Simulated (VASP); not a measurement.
# Find the fault: Bi₂Te₃, STM pictures by Tersoff and Hamann

Bi₂Te₃, sheet, 5 atoms in the cell. PBE, Tersoff-Hamann STM maps; PAW potentials Te, Bi_d (PBE set).

The run ends normally, but its results are wrong: mean density at the tip off by up to 100 %.

The input:

INCAR.step1:
```
PREC = Accurate
ENCUT = 500
EDIFF = 1E-7
ISMEAR = 0
SIGMA = 0.02
LASPH = True
LREAL = False
ALGO = Normal
NELM = 120
LWAVE = True
LCHARG = False
NBANDS = 38
KPAR = 4
GGA = PE
```

INCAR.step2, as INCAR.step1 but for:
```
- LWAVE = True
- KPAR = 4
+ ISTART = 1
+ LWAVE = False
+ LPARD = True
+ NBMOD = -3
+ EINT = -0.02 0.02
+ EFERMI = MIDGAP
```

KPOINTS:
```
Automatic mesh
0
Gamma
  9 9 1
  0 0 0
```

POSCAR:
```
Bi2Te3
1.0
    4.3860000000      0.0000000000      0.0000000000
    2.1930000000      3.7983874210      0.0000000000
    0.0000000000      0.0000000000     23.5530903334
Te Bi
3 2
Direct
    0.0000000000      0.0000000000      0.5000000000
    0.3333333333      0.3333333333      0.6603418113
    0.6666666667      0.6666666667      0.3396581887
    0.3333333333      0.3333333333      0.4136787018
    0.6666666667      0.6666666667      0.5863212982
```

Commands (each step's output is kept before the next begins):
```
cat potpaw_PBE.64/Te/POTCAR potpaw_PBE.64/Bi_d/POTCAR > POTCAR
cp INCAR.step1 INCAR
mpirun -np 4 vasp_std > vasp.out
cp INCAR.step2 INCAR
mpirun -np 1 vasp_std > vasp.out
mv PARCHG PARCHG.filled_states_0.5_eV_under_the_valence_top
mpirun -np 1 vasp_std > vasp.out
mv PARCHG PARCHG.empty_states_0.5_eV_over_the_conduction_bottom
mpirun -np 1 vasp_std > vasp.out
mv PARCHG PARCHG.filled_states_1_eV_under_the_valence_top
mpirun -np 1 vasp_std > vasp.out
mv PARCHG PARCHG.empty_states_1_eV_over_the_conduction_bottom
```

## Answer

Cause: bias window inside the gap.

Changes that mend it:
```
(step 2)
- NBMOD = -3
- EINT = -0.02 0.02
- EFERMI = MIDGAP
+ NBMOD = -2
+ EINT = -1.1852 -0.6842
(step 3)
- NBMOD = -3
- EINT = -0.02 0.02
- EFERMI = MIDGAP
+ NBMOD = -2
+ EINT = 0.3240 0.8250
(step 4)
- NBMOD = -3
- EINT = -0.02 0.02
- EFERMI = MIDGAP
+ NBMOD = -2
+ EINT = -1.6852 -0.6842
(step 5)
- NBMOD = -3
- EINT = -0.02 0.02
- EFERMI = MIDGAP
+ NBMOD = -2
+ EINT = 0.3240 1.3250
```

The working inputs serve as the yardstick here. Their own meshes and cutoffs needn't be converged.

Time and hardware: 3 timed runs behind this (inputs of 5 atoms) took 81 s to 20 min of wall time each, on 4 MPI ranks of AMD EPYC 7R13 (Zen 3). For example: PBE relaxation, 20 min. The hosts were shared with other jobs, which can slow a run.
